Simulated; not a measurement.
# LaC2: a relaxation

Aim: for LaC2, find the bulk's equilibrium cell.

Method: DFT PBEsol, scalar-relativistic, plane waves, PAW.

2 further runs of the same task are left out: 1 that didn't finish, 1 set aside as unsound or not needed.

**Measured values to compare with.**

The values concern the tetragonal CaC₂-type phase, I4/mmm, not the cubic form stable at high temperature.

Powder diffraction with Cu Kα₁ radiation gave a = 3.9323 ± 0.0006 Å and c = 6.574 ± 0.001 Å, with a conventional-cell volume of 101.65 Å³ at ambient pressure [1]. The LaC₂ was a minority phase, below about 15%, in a La₂C₃ powder, and was identified from weak extra reflections [1]. A reference work lists a = 3.934 Å and c = 6.572 Å [2], within about 0.002 Å of the powder values. Thermal expansion and zero-point motion enlarge the measured cell relative to a static calculation, by roughly a few tenths of a percent in length, which far exceeds the quoted errors.

The same reference work gives 1.28 Å for the C–C distance within the C₂ pair, and La–C distances of 2.65 Å to two carbons and 2.85 Å to eight more [2]. These suit a check of the C₂ geometry, not a test at the level of 0.01 Å.

Synchrotron powder diffraction in a diamond anvil cell at room temperature, on the same mixed-phase material, gave B₀ = 76.3 ± 9 GPa and B′ = 4.6 ± 1.5 from a Birch fit to data up to 13 GPa [1]. The two parameters are correlated in such a fit and are best compared as a pair. An error of about 12% in B₀ leaves little power to discriminate between functionals.

Compiled data put the superconducting transition at 1.66 K [3] and the formation enthalpy from the elements at −17 kcal/mol at 298.15 K [4]. The enthalpy is an old value, given to the nearest kcal/mol, and serves only as a coarse check.

Sources

[1] "Structural properties of the sesquicarbide superconductor La2C3 at high pressure" (2005, arXiv:cond-mat/0503597)
[2] a printed reference work, on crystal structures of tetragonal calcium carbide type compounds
[3] a printed reference work, on superconducting transition temperatures of compounds and alloys
[4] a printed reference work, on standard thermodynamic properties of inorganic compounds

Compared below:

A printed reference work, data compilation reports, for a bulk crystal of LaC2: lattice constant a 3.934 Å; lattice constant c 6.572 Å.

The results are compared with them further down.

**1. The starting structure**

Symmetry: I4/mmm, No. 139, tetragonal system. The conventional cell has a = 3.958 Å, b = 3.958 Å, c = 6.492 Å, α = 90.00°, β = 90.00°, γ = 90.00°. La (site symmetry 4/mmm) has 10 C at 2.64 to 2.86 Å as nearest neighbours. C (site symmetry 4mm) has 1 C at 1.22 Å as nearest neighbours.

Coordinates:

```
CELL_PARAMETERS angstrom
-1.97910 1.97910 3.24593
1.97910 -1.97910 3.24593
1.97910 1.97910 -3.24593
ATOMIC_POSITIONS crystal
La 0.00000 0.00000 0.00000
C 0.40600 0.40600 0.00000
C 0.59400 0.59400 0.00000
```

**2. A first look at the start**

Contents of input.yaml:

```yaml
crystal:
  lattice:
    - [-1.9791042372, 1.9791042372, 3.245934456]
    - [1.9791042372, -1.9791042372, 3.245934456]
    - [1.9791042372, 1.9791042372, -3.245934456]
  atoms:
    - { symbol: La, position: [0.0, 0.0, 0.0] }
    - { symbol: C, position: [0.406, 0.406, 0.0] }
    - { symbol: C, position: [0.594, 0.594, 0.0] }
basis:
  ecutwfc: 420
kpoints:
  mp_grid: { grid: [6, 6, 6] }
hamiltonian:
  xc: pbesol
scf:
  occupations: { method: gaussian, width: 0.1 }
output:
  forces: true
  stress: true
  eigenvalues: true
```

On the command line:

```sh
> dft run input.yaml --threads 2 --pin off --max-ram 5632MiB --backend cpu --events-out ev --progress --plain --runs-dir out
```

Standard output:

```text
[... 31 lines left out ...]
SCF 1 converged in 6 iterations: F = -6654.808618 eV  dr2 = 1.33e-8
SCF converged after 6 iterations
Free energy (F): -6654.808618 eV
Harris-Foulkes:  -6654.808618 eV  (|F-HF|=1.09e-11)
Internal energy: -6654.799079 eV  (E = F + TS)
E sigma→0 (E₀):  -6654.803849 eV
Entropy (-TS):   -0.009539 eV (-3.180 meV/atom)
Fermi energy:    10.464873 eV
--- Per-component energies (eV) ---
  E_band       = -31.051402
  E_kinetic    = 368.154880
  E_local      = -528.280866  (includes V_loc(G=0)·N_el)
  E_nonlocal   = 154.668082
  E_hartree    = 158.939084
  E_xc         = -232.821048
  E_vxc        = -264.541194  (∫ρ·V_xc dr)
  E_paw        = -5519.685517  (= ΣΔE_a)
  E_vpaw       = -78.928472  (= ΣTr[D̂ρ^β])
  E_aug_tail   = 0.000013  (compensation charges beyond the density's cutoff)
  E_ewald      = -1055.985418
  E_core_change = 0.211710  (= ΣΔE_core)
  E_smearing   = -0.009539  (= −TS)
  E_closure    = -0.000000  (closes the sum)
  Σ components = -6654.808618   (vs F -6654.808618, Δ=0.00e0)
--- Forces (eV/Å), atoms counted from 1 ---
  atom   1  La    -0.00000000     0.00000000     0.00000000
  atom   2  C      0.00000000    -0.00000000    -5.53161010
  atom   3  C     -0.00000000    -0.00000000     5.53161010
  max |Σ_I F_I| component: 4.16e-17 eV/Å
--- Stress (GPa, compression-positive) ---
       -3.393196       0.000000       0.000000
        0.000000      -3.393196       0.000000
        0.000000       0.000000      19.963442
  P = ⅓ Tr σ = 4.3924 GPa (43.924 kbar)
--- Band table (eV; the first three rows and the last of 30) ---
  k-point 0: bands = ["-22.1485", "-5.6698", "-5.6698", "-5.5260", "-4.7996", "5.4699", "5.6453", "6.7810", "6.7810", "10.3672", "10.3672", "10.8874", "12.1718", "12.7850"]
  k-point 1: bands = ["-22.1191", "-6.3347", "-5.7835", "-5.5830", "-4.0650", "5.3355", "5.4813", "6.1592", "6.7114", "9.5762", "11.3562", "11.7173", "12.5132", "12.6379"]
  k-point 2: bands = ["-22.0610", "-6.5877", "-6.0035", "-5.6991", "-4.1780", "5.4410", "5.6140", "6.4732", "6.7801", "8.5823", "12.3905", "12.4209", "12.4924", "12.5934"]
  k-point 29: bands = ["-22.0832", "-6.2554", "-5.8411", "-5.8411", "-4.7323", "5.1689", "6.6362", "6.6362", "7.4569", "9.5470", "12.5766", "12.5881", "12.6315", "12.6315"]
```

It took 0.74 s on 2 threads of Arm Neoverse V2, shared host; peak memory 0.32 GiB.

The probe gives pressure 4.4 GPa, largest force 5.53 eV/Å, gap on this mesh none (metal). Stress or forces are large, so a loose relaxation on a coarse mesh comes first.

**3. Rough relaxation on the coarse mesh**

input.yaml: that of step 2 with these lines changed.

```diff
@@ -12,3 +12,3 @@
 kpoints:
-  mp_grid: { grid: [6, 6, 6] }
+  mp_grid: { grid: [8, 8, 8] }
 hamiltonian:
@@ -21 +21,6 @@
   eigenvalues: true
+relax:
+  adjacent_minimum: "off"
+  f_tol: 0.05
+  max_steps: 80
+  cell: { stress_tol: 0.5 }
```

On the command line:

```sh
> dft run input.yaml --threads 2 --pin off --max-ram 5632MiB --backend cpu --events-out ev --progress --plain --runs-dir out
```

Standard output:

```text
Warning: RAYON_NUM_THREADS=2 ignored (pool sized by the plan → 2); use --threads N
Engine: dft, aarch64-unknown-linux-gnu
Pseudopotentials: kind: paw
Pseudopotential: La, paw, valence charge 11, recommended cutoff 420 eV (normal), La.paw
Pseudopotential: C, paw, valence charge 4, recommended cutoff 420 eV (normal), C.paw
Functional definition: PBEsol
  exchange = pbesol_x
  correlation = pbesol_c
Crystal: 3 atoms, lattice volume = 50.855 Å³
Basis set: ecut = 420 eV, 991 PW (Γ), exchange–correlation on 60×60×60 points (8 copies of the dense FFT grid, shifted against one another)
Bands: 14, of which v1, the nominal top of the filled ones, is band 10 counted from 1 (9 counted from 0)
Symmetry: 16 space group operations
Space group: I4/mmm (ITA 139), of the structure as read, at distance tolerance 3.7e-5 Å
k-points: 59 of 512
Non-local potential: La, projectors of the file, l = 0: 3, l = 1: 2, l = 2: 2, l = 3: 3
Non-local potential: C, projectors of the file, l = 0: 2, l = 1: 2, l = 2: 1
PAW form: soft (Blöchl's): semilocal exchange-correlation on the pseudo side does not see the compensation charge
PAW frozen core: La, regenerated for the run's functional, and the local potential with it (the file was generated under x = pbe(κ = 0.804, μ = 0.2195149727645171), c = pbe(β = 0.06672455060314922))
PAW frozen core: C, regenerated for the run's functional, and the local potential with it (the file was generated under x = pbe(κ = 0.804, μ = 0.2195149727645171), c = pbe(β = 0.06672455060314922))
PAW one-centre angular grid: La, 590 points (default); XC on 64 Gauss nodes
PAW one-centre angular grid: C, 110 points (default); XC on 64 Gauss nodes
Initial density: superposition of atomic densities (neutral atoms: chi_scale 0, normalization atom), corrected by the library's trained network
Initial wavefunctions: pseudopotential atomic-orbital guess
Functional: x = pbesol(κ = 0.804, μ = 0.12345679012345678), c = pbesol(β = 0.046)
SCF iter   1: F=—  HF=-6654.840739 eV  |F-HF|=—  |Δ(HF+E_count)|=         —  Δρ=5.23e-3  dr2=1.60e-2  ethr=1.77e-3  ⟨swp⟩=4.2  Hψ=3914  notcnv=0
preconditioner: auto → Kerker (q_TF=auto, 2.315 Å⁻¹)  [metal: Δε(μ)=0.039 eV  Ē_g=11.361 eV  σ=0.100 eV  W_gap=0.21  n_scr=14 (ndim 8)  ℏωp=21.5 eV  f_vac=0.000  D(μ)=0.98/eV (n_scr^D=8)]
SCF iter   2: F=—  HF=-6654.837525 eV  |F-HF|=—  |Δ(HF+E_count)|=   3.21e-3  Δρ=2.41e-3  dr2=3.60e-3  ethr=8.41e-5  ⟨swp⟩=2.4  Hψ=1755  notcnv=0
SCF iter   3: F=—  HF=-6654.837239 eV  |F-HF|=—  |Δ(HF+E_count)|=   2.86e-4  Δρ=6.25e-4  dr2=2.81e-4  ethr=1.89e-5  ⟨swp⟩=2.0  Hψ=1116  notcnv=0
SCF iter   4: F=—  HF=-6654.837232 eV  |F-HF|=—  |Δ(HF+E_count)|=   6.85e-6  Δρ=1.47e-4  dr2=1.24e-5  ethr=1.48e-6  ⟨swp⟩=2.4  Hψ=1291  notcnv=0
SCF iter   5: F=—  HF=-6654.837235 eV  |F-HF|=—  |Δ(HF+E_count)|=   3.01e-6  Δρ=3.43e-5  dr2=4.73e-7  ethr=6.55e-8  ⟨swp⟩=2.4  Hψ=1324  notcnv=0
SCF iter   6: F=-6654.837235 eV  HF=-6654.837235 eV  |F-HF|=1.38e-10  |Δ(HF+E_count)|=   2.86e-7  Δρ=4.97e-6  dr2=1.35e-8  ethr=5.26e-10  ⟨swp⟩=7.2  Hψ=4358  notcnv=0
SCF 1 converged in 6 iterations: F = -6654.837235 eV  dr2 = 1.35e-8
relax step   1: F+E_penalty+E_count = -6654.83723510 eV  Δ(F+E_penalty+E_count) = +0.000e0 eV  max|allowed force component| = 5.522e0 eV/Å  Δτ_max = 0.0000 Å  P = +4.281 GPa  Ω = 50.855 Å³  (6 SCF iters, dr2 threshold 1.00e-7 eV, accepted)
Crystal: 3 atoms, lattice volume = 45.736 Å³
Basis set: ecut = 420 eV, 879 PW (Γ), exchange–correlation on 60×60×60 points (8 copies of the dense FFT grid, shifted against one another)
Initial density: handed on by an earlier stage of this run
Initial wavefunctions: those handed on with the density
iter 1 solved again at ethr=7.63e-5 eV; its pass at ethr=3.10e-3 eV (dr2=1.45e-2 eV) is discarded
SCF iter   1: F=—  HF=-6654.939838 eV  |F-HF|=—  |Δ(HF+E_count)|=         —  Δρ=9.38e-3  dr2=1.51e-2  ethr=7.63e-5  ⟨swp⟩=2.0  Hψ=7800  notcnv=0
preconditioner: auto → Kerker (q_TF=auto, 2.357 Å⁻¹)  [metal: Δε(μ)=0.018 eV  Ē_g=11.553 eV  σ=0.100 eV  W_gap=0.10  n_scr=10 (ndim 8)  ℏωp=22.6 eV  f_vac=0.000  D(μ)=0.85/eV (n_scr^D=0)]
SCF iter   2: F=—  HF=-6654.938602 eV  |F-HF|=—  |Δ(HF+E_count)|=   1.24e-3  Δρ=5.14e-3  dr2=5.22e-3  ethr=7.63e-5  ⟨swp⟩=1.0  Hψ=826  notcnv=0
SCF iter   3: F=—  HF=-6654.937889 eV  |F-HF|=—  |Δ(HF+E_count)|=   7.13e-4  Δρ=5.63e-4  dr2=2.06e-4  ethr=2.75e-5  ⟨swp⟩=2.3  Hψ=1278  notcnv=0
SCF iter   4: F=—  HF=-6654.937871 eV  |F-HF|=—  |Δ(HF+E_count)|=   1.79e-5  Δρ=1.29e-4  dr2=9.06e-6  ethr=1.09e-6  ⟨swp⟩=2.4  Hψ=1227  notcnv=0
SCF iter   5: F=—  HF=-6654.937871 eV  |F-HF|=—  |Δ(HF+E_count)|=   8.81e-8  Δρ=3.92e-5  dr2=5.25e-7  ethr=4.77e-8  ⟨swp⟩=2.8  Hψ=1333  notcnv=0
SCF iter   6: F=-6654.937871 eV  HF=-6654.937871 eV  |F-HF|=4.56e-9  |Δ(HF+E_count)|=   1.72e-7  Δρ=9.71e-6  dr2=2.83e-8  ethr=1.58e-9  ⟨swp⟩=7.1  Hψ=4692  notcnv=0
SCF 2 converged in 6 iterations: F = -6654.937871 eV  dr2 = 2.83e-8
relax step   2: F+E_penalty+E_count = -6654.93787110 eV  Δ(F+E_penalty+E_count) = -1.006e-1 eV  max|allowed force component| = 1.026e0 eV/Å  Δτ_max = 0.0315 Å  P = +10.279 GPa  Ω = 45.736 Å³  energy of the carried Pulay correction = +7.324e-3 eV  (6 SCF iters, dr2 threshold 3.00e-7 eV, accepted)
Crystal: 3 atoms, lattice volume = 49.497 Å³
Basis set: ecut = 420 eV, 967 PW (Γ), exchange–correlation on 60×60×60 points (8 copies of the dense FFT grid, shifted against one another)
iter 1 solved again at ethr=3.48e-4 eV; its pass at ethr=3.10e-3 eV (dr2=6.62e-2 eV) is discarded
SCF iter   1: F=—  HF=-6655.062534 eV  |F-HF|=—  |Δ(HF+E_count)|=         —  Δρ=9.28e-3  dr2=6.56e-2  ethr=3.48e-4  ⟨swp⟩=1.0  Hψ=7416  notcnv=0
preconditioner: auto → Kerker (q_TF=auto, 2.326 Å⁻¹)  [metal: Δε(μ)=0.113 eV  Ē_g=11.230 eV  σ=0.100 eV  W_gap=0.48  n_scr=14 (ndim 8)  ℏωp=21.8 eV  f_vac=0.000  D(μ)=0.86/eV (n_scr^D=0)]
SCF iter   2: F=—  HF=-6655.045802 eV  |F-HF|=—  |Δ(HF+E_count)|=   1.67e-2  Δρ=3.52e-3  dr2=9.80e-3  ethr=3.45e-4  ⟨swp⟩=2.1  Hψ=1180  notcnv=0
SCF iter   3: F=—  HF=-6655.042728 eV  |F-HF|=—  |Δ(HF+E_count)|=   3.07e-3  Δρ=9.04e-4  dr2=5.65e-4  ethr=5.16e-5  ⟨swp⟩=2.2  Hψ=1424  notcnv=0
SCF iter   4: F=—  HF=-6655.042631 eV  |F-HF|=—  |Δ(HF+E_count)|=   9.70e-5  Δρ=2.35e-4  dr2=4.16e-5  ethr=2.98e-6  ⟨swp⟩=2.3  Hψ=1202  notcnv=0
SCF iter   5: F=—  HF=-6655.042628 eV  |F-HF|=—  |Δ(HF+E_count)|=   3.57e-6  Δρ=5.22e-5  dr2=1.28e-6  ethr=2.19e-7  ⟨swp⟩=2.4  Hψ=1304  notcnv=0
SCF iter   6: F=-6655.042628 eV  HF=-6655.042628 eV  |F-HF|=1.96e-8  |Δ(HF+E_count)|=   4.37e-7  Δρ=9.36e-6  dr2=3.18e-8  ethr=1.58e-9  ⟨swp⟩=6.6  Hψ=4630  notcnv=0
the search or the solves at the SCF's close seem to have found levels that the self-consistency loop had missed (the run counts 1). By its estimate they hold under 1e-12 electrons; where the run keeps them, the occupations were computed again with them
SCF 3 converged in 6 iterations: F = -6655.042628 eV  dr2 = 3.18e-8
relax step   3: F+E_penalty+E_count = -6655.04262836 eV  Δ(F+E_penalty+E_count) = -1.048e-1 eV  max|allowed force component| = 4.660e-1 eV/Å  Δτ_max = 0.0023 Å  P = +0.497 GPa  Ω = 49.497 Å³  energy of the carried Pulay correction = +1.870e-3 eV  (6 SCF iters, dr2 threshold 3.00e-7 eV, accepted)
Crystal: 3 atoms, lattice volume = 49.499 Å³
iter 1 solved again at ethr=3.50e-6 eV; its pass at ethr=3.10e-3 eV (dr2=6.65e-4 eV) is discarded
SCF iter   1: F=—  HF=-6655.044480 eV  |F-HF|=—  |Δ(HF+E_count)|=         —  Δρ=1.19e-3  dr2=7.20e-4  ethr=3.50e-6  ⟨swp⟩=2.0  Hψ=6343  notcnv=0
preconditioner: auto → Kerker (q_TF=auto, 2.326 Å⁻¹)  [metal: Δε(μ)=0.051 eV  Ē_g=11.321 eV  σ=0.100 eV  W_gap=0.28  n_scr=14 (ndim 8)  ℏωp=21.8 eV  f_vac=0.000  D(μ)=0.83/eV (n_scr^D=0)]
SCF iter   2: F=—  HF=-6655.044294 eV  |F-HF|=—  |Δ(HF+E_count)|=   1.86e-4  Δρ=5.14e-4  dr2=1.05e-4  ethr=3.50e-6  ⟨swp⟩=2.0  Hψ=1058  notcnv=0
SCF iter   3: F=—  HF=-6655.044256 eV  |F-HF|=—  |Δ(HF+E_count)|=   3.77e-5  Δρ=7.13e-5  dr2=1.77e-6  ethr=5.54e-7  ⟨swp⟩=2.0  Hψ=1149  notcnv=0
SCF iter   4: F=-6655.044256 eV  HF=-6655.044256 eV  |F-HF|=2.34e-8  |Δ(HF+E_count)|=   6.62e-7  Δρ=1.14e-5  dr2=8.00e-8  ethr=1.58e-9  ⟨swp⟩=6.7  Hψ=4619  notcnv=0
SCF 4 converged in 4 iterations: F = -6655.044256 eV  dr2 = 8.00e-8
relax step   4: F+E_penalty+E_count = -6655.04425580 eV  Δ(F+E_penalty+E_count) = -1.627e-3 eV  max|allowed force component| = 1.169e-1 eV/Å  Δτ_max = 0.0027 Å  P = +0.069 GPa  Ω = 49.499 Å³  energy of the carried Pulay correction = +1.867e-3 eV  (4 SCF iters, dr2 threshold 3.00e-7 eV, accepted)
Crystal: 3 atoms, lattice volume = 49.478 Å³
iter 1 solved again at ethr=3.46e-7 eV; its pass at ethr=3.10e-3 eV (dr2=6.57e-5 eV) is discarded
SCF iter   1: F=—  HF=-6655.044433 eV  |F-HF|=—  |Δ(HF+E_count)|=         —  Δρ=3.76e-4  dr2=7.12e-5  ethr=3.46e-7  ⟨swp⟩=1.9  Hψ=6384  notcnv=0
preconditioner: auto → Kerker (q_TF=auto, 2.326 Å⁻¹)  [metal: Δε(μ)=0.062 eV  Ē_g=11.326 eV  σ=0.100 eV  W_gap=0.34  n_scr=14 (ndim 8)  ℏωp=21.8 eV  f_vac=0.000  D(μ)=0.82/eV (n_scr^D=0)]
SCF iter   2: F=—  HF=-6655.044413 eV  |F-HF|=—  |Δ(HF+E_count)|=   1.98e-5  Δρ=1.66e-4  dr2=1.18e-5  ethr=3.46e-7  ⟨swp⟩=2.0  Hψ=1049  notcnv=0
SCF iter   3: F=—  HF=-6655.044409 eV  |F-HF|=—  |Δ(HF+E_count)|=   4.08e-6  Δρ=2.69e-5  dr2=4.43e-7  ethr=6.19e-8  ⟨swp⟩=2.0  Hψ=1149  notcnv=0
SCF iter   4: F=-6655.044409 eV  HF=-6655.044409 eV  |F-HF|=8.69e-9  |Δ(HF+E_count)|=   1.30e-7  Δρ=7.00e-6  dr2=3.54e-8  ethr=1.58e-9  ⟨swp⟩=5.7  Hψ=4017  notcnv=0
SCF 5 converged in 4 iterations: F = -6655.044409 eV  dr2 = 3.54e-8
relax step   5: F+E_penalty+E_count = -6655.04440903 eV  Δ(F+E_penalty+E_count) = -1.532e-4 eV  max|allowed force component| = 3.054e-3 eV/Å  Δτ_max = 0.0011 Å  P = -0.012 GPa  Ω = 49.478 Å³  energy of the carried Pulay correction = +1.896e-3 eV  (4 SCF iters, dr2 threshold 3.00e-7 eV, accepted)
Initial wavefunctions: pseudopotential atomic-orbital guess (no wavefunctions were taken with the density)
iter 1 solved again at ethr=1.28e-7 eV; its pass at ethr=3.10e-3 eV (dr2=2.44e-5 eV) is discarded
SCF iter   1: F=—  HF=-6655.042865 eV  |F-HF|=—  |Δ(HF+E_count)|=         —  Δρ=9.49e-5  dr2=7.15e-7  ethr=1.28e-7  ⟨swp⟩=3.6  Hψ=6533  notcnv=0
preconditioner: auto → Kerker (q_TF=auto, 2.326 Å⁻¹)  [metal: Δε(μ)=0.062 eV  Ē_g=11.330 eV  σ=0.100 eV  W_gap=0.34  n_scr=14 (ndim 8)  ℏωp=21.8 eV  f_vac=0.000  D(μ)=0.82/eV (n_scr^D=0)]
SCF iter   2: F=—  HF=-6655.042865 eV  |F-HF|=—  |Δ(HF+E_count)|=   7.37e-7  Δρ=4.99e-5  dr2=1.71e-7  ethr=3.76e-9  ⟨swp⟩=2.4  Hψ=1140  notcnv=0
SCF iter   3: F=—  HF=-6655.042865 eV  |F-HF|=—  |Δ(HF+E_count)|=   4.58e-7  Δρ=4.92e-6  dr2=3.89e-9  ethr=9.02e-10  ⟨swp⟩=2.1  Hψ=1126  notcnv=0
SCF iter   4: F=-6655.042865 eV  HF=-6655.042865 eV  |F-HF|=5.64e-11  |Δ(HF+E_count)|=   3.42e-9  Δρ=7.30e-7  dr2=3.85e-10  ethr=1.58e-11  ⟨swp⟩=4.4  Hψ=2830  notcnv=0
SCF 6 converged in 4 iterations: F = -6655.042865 eV  dr2 = 3.85e-10
relax step   6: F+E_penalty+E_count = -6655.04286498 eV  Δ(F+E_penalty+E_count) = +1.544e-3 eV  max|allowed force component| = 3.819e-3 eV/Å  Δτ_max = 0.0000 Å  P = -0.074 GPa  Ω = 49.478 Å³  stress off target by 9.66e-2 GPa  SCF on the basis re-selected at this cell (its energy is not comparable with the rows above)  (4 SCF iters)
basis re-selected at this cell: Δ(F+E_penalty+E_count) = +1.544e-3 eV, ΔP = -0.062 GPa vs the last step (what re-selecting the basis moved, of the pressure what is left beyond the Pulay correction that the steps carried, after the strain that the cell walked since its last selection, with what the two solves' SCF thresholds leave and, on support functions, any second-order correction that the steps lacked; it is no measure of the basis error at this ecutwfc). This SCF's stress stands 9.66e-2 GPa from its target on what of the cell is left free (relax.cell.stress_tol is 5.00e-1 GPa) and its largest allowed force component is 3.82e-3 eV/Å (relax.f_tol is 5.00e-2 eV/Å): within both
SCF converged after 4 iterations
Free energy (F): -6655.042865 eV
Harris-Foulkes:  -6655.042865 eV  (|F-HF|=5.64e-11)
Internal energy: -6655.038781 eV  (E = F + TS)
E sigma→0 (E₀):  -6655.040823 eV
Entropy (-TS):   -0.004084 eV (-1.361 meV/atom)
Fermi energy:    10.588880 eV
--- Per-component energies (eV) ---
  E_band       = -22.553870
  E_kinetic    = 365.628802
  E_local      = -496.740613  (includes V_loc(G=0)·N_el)
  E_nonlocal   = 153.392520
  E_hartree    = 148.830490
  E_xc         = -232.626716
  E_vxc        = -264.315223  (∫ρ·V_xc dr)
  E_paw        = -5519.082439  (= ΣΔE_a)
  E_vpaw       = -78.180352  (= ΣTr[D̂ρ^β])
  E_aug_tail   = 0.000013  (compensation charges beyond the density's cutoff)
  E_ewald      = -1074.652549
  E_core_change = 0.211710  (= ΣΔE_core)
  E_smearing   = -0.004084  (= −TS)
  E_closure    = -0.000000  (closes the sum)
  Σ components = -6655.042865   (vs F -6655.042865, Δ=0.00e0)
--- Forces (eV/Å), atoms counted from 1 ---
  atom   1  La    -0.00000000    -0.00000000     0.00000000
  atom   2  C      0.00000000     0.00000000    -0.00381940
  atom   3  C      0.00000000     0.00000000     0.00381940
  max |Σ_I F_I| component: 2.78e-17 eV/Å
--- Stress (GPa, compression-positive) ---
       -0.062964       0.000000       0.000000
        0.000000      -0.062964       0.000000
        0.000000      -0.000000      -0.096633
  P = ⅓ Tr σ = -0.0742 GPa (-0.742 kbar)
--- Band table (eV; the first three rows and the last of 59) ---
  k-point 0: bands = ["-21.6910", "-5.1977", "-5.1977", "-5.0716", "-4.1001", "5.7290", "5.7787", "7.4697", "7.4697", "10.4933", "10.4933", "11.1580", "12.6137", "13.2794"]
  k-point 1: bands = ["-21.6703", "-5.7082", "-5.2773", "-5.1064", "-3.5082", "5.6070", "5.8004", "6.7797", "7.4097", "9.9783", "11.1318", "11.7281", "12.8678", "13.2067"]
  k-point 2: bands = ["-21.6208", "-6.1486", "-5.4640", "-5.1924", "-3.1581", "5.4899", "5.7372", "6.6168", "7.4127", "9.1231", "12.3161", "12.6322", "13.0369", "13.1437"]
  k-point 58: bands = ["-21.6200", "-5.8871", "-5.3751", "-5.3751", "-4.0168", "5.3013", "7.2987", "7.2987", "7.9898", "9.8677", "13.0429", "13.0769", "13.1041", "13.1041"]
--- Relaxed structure (5 steps of the walk, 5 accepted, 1 SCFs on fresh bases) ---
  F+E_penalty+E_count = -6655.04286498 eV   max|allowed force component| = 3.819e-3 eV/Å   (the final SCF, on the basis selected at the relaxed cell)
  cell:  # Å, volume = 49.4783 Å³
    - [-1.946481643735655, 1.946481643735655, 3.264783531251568]
    - [1.946481643735655, -1.946481643735655, 3.264783531251568]
    - [1.946481643735655, 1.946481643735655, -3.264783531251568]
  atoms:
    - { symbol: La, position: [-4.453580059126551e-19, -4.45358005912656e-19, -8.324841365826558e-34] }
    - { symbol: C, position: [0.400919757989345, 0.400919757989345, 4.249850286024737e-34] }
    - { symbol: C, position: [0.599080242010655, 0.599080242010655, 4.122397696814289e-34] }
```

Run time: 7.2 s. Hardware: 2 threads of Arm Neoverse V2, shared host; peak memory 0.36 GiB.

Step by step:

| step | energy from step 1 (eV/cell) | largest force component (eV/Å) | pressure (GPa) | volume (Å³) |
| --- | --- | --- | --- | --- |
| 1 | 0.0000 | 5.5219 | 4.28 | 50.86 |
| 2 | -0.1006 | 1.0261 | 10.28 | 45.74 |
| 3 | -0.2054 | 0.4660 | 0.50 | 49.50 |
| 4 | -0.2070 | 0.1169 | 0.07 | 49.50 |
| 5 | -0.2072 | 0.0031 | -0.01 | 49.48 |
| 6 | -0.2056 | 0.0038 | -0.07 | 49.48 |

Step 1 is the start. Step 6 repeats the geometry before it on a plane-wave basis chosen anew for that cell, so its energy need not be comparable with the rows above.

Lengths and angles in the start's conventional setting:

|  | before | after | change |
| --- | --- | --- | --- |
| a (Å) | 3.958 | 3.893 | -1.6 % |
| b (Å) | 3.958 | 3.893 | -1.6 % |
| c (Å) | 6.492 | 6.530 | +0.6 % |
| volume (Å³/atom) | 16.95 | 16.49 | -2.7 % |
| shortest distance (Å) | 1.220 | 1.294 | +6.0 % |
| space group (0.01 Å) | I4/mmm | I4/mmm | same |

The run keeps the 16 symmetry operations of the start, so it could not have lowered the symmetry.

(Continued in part 2 of 2.)
